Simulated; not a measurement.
# Calculated ⁴¹K NMR of the central transition for KCaF3

Cell: a Materials Project structure (computed, not necessarily an observed phase), atoms as given.

```cif
data_structure
_symmetry_space_group_name_H-M 'P 1'
_symmetry_Int_Tables_number 1
_cell_length_a 6.2206
_cell_length_b 8.7158
_cell_length_c 6.1278
_cell_angle_alpha 90.000
_cell_angle_beta 90.000
_cell_angle_gamma 90.000
_cell_volume 332.23
loop_
_atom_site_label
_atom_site_type_symbol
_atom_site_fract_x
_atom_site_fract_y
_atom_site_fract_z
_atom_site_occupancy
K1 K 0.03969 0.25000 0.49119 1
K2 K 0.46031 0.75000 0.99119 1
K3 K 0.53969 0.25000 0.00881 1
K4 K 0.96031 0.75000 0.50881 1
Ca5 Ca 0.00000 0.00000 0.00000 1
Ca6 Ca 0.50000 0.00000 0.50000 1
Ca7 Ca 0.50000 0.50000 0.50000 1
Ca8 Ca 0.00000 0.50000 0.00000 1
F9 F 0.29195 0.45700 0.20675 1
F10 F 0.20805 0.54300 0.70675 1
F11 F 0.79195 0.04300 0.29325 1
F12 F 0.70805 0.95700 0.79325 1
F13 F 0.70805 0.54300 0.79325 1
F14 F 0.79195 0.45700 0.29325 1
F15 F 0.20805 0.95700 0.70675 1
F16 F 0.29195 0.04300 0.20675 1
F17 F 0.97146 0.25000 0.91834 1
F18 F 0.52854 0.75000 0.41834 1
F19 F 0.47146 0.25000 0.58166 1
F20 F 0.02854 0.75000 0.08166 1
```

Atom numbers follow the list; atoms alike are taken as one site, whose name carries the number of the first.

Method: Kohn–Sham DFT, r2SCAN, plane waves and PAW, scalar-relativistic, 500 eV cutoff, Γ-centred 4×3×4 k-points, Fermi–Dirac smearing 0.02 eV.

⁴¹K has I = 3/2 and Q = 73.40 mb (Pyykkö 2018); at 16.4 T its Larmor frequency is ν₀ = 17.9 MHz. Only the quadrupole interaction is simulated: positions count from each site's isotropic chemical shift, and shift anisotropy, dipolar and J coupling are left out.

(1) Simulate the second-order pattern (static powder, Gaussian broadening 1 kHz) of site K (8 F at 2.65–3.06 Å).

## Answers

(1) The calculation gives C_Q = -2.21 MHz and η = 0.35, so ν_Q = 1.10 MHz and the centre of gravity lies at -396 ppm (-7.09 kHz).

```tsv
offset (kHz)	height
-33.30	0
-31.05	15
-28.79	44
-26.54	47
-24.28	51
-22.03	55
-19.78	61
-17.52	71
-15.27	97
-13.01	82
-10.76	68
-8.50	62
-6.25	59
-4.00	58
-1.74	58
0.51	53
2.77	48
5.02	54
7.27	66
9.53	100
11.78	58
14.04	45
16.29	14
18.55	0
```

Cost: the run behind this (20 atoms in its input) took 89 s of wall time on one thread of Arm Neoverse V2. Command: `dft run input.yaml --threads 1 --pin off --max-ram 2560MiB --backend cpu --events-out ev --progress --plain --runs-dir out`. The host was shared, so the time is rough. The program was a development build.
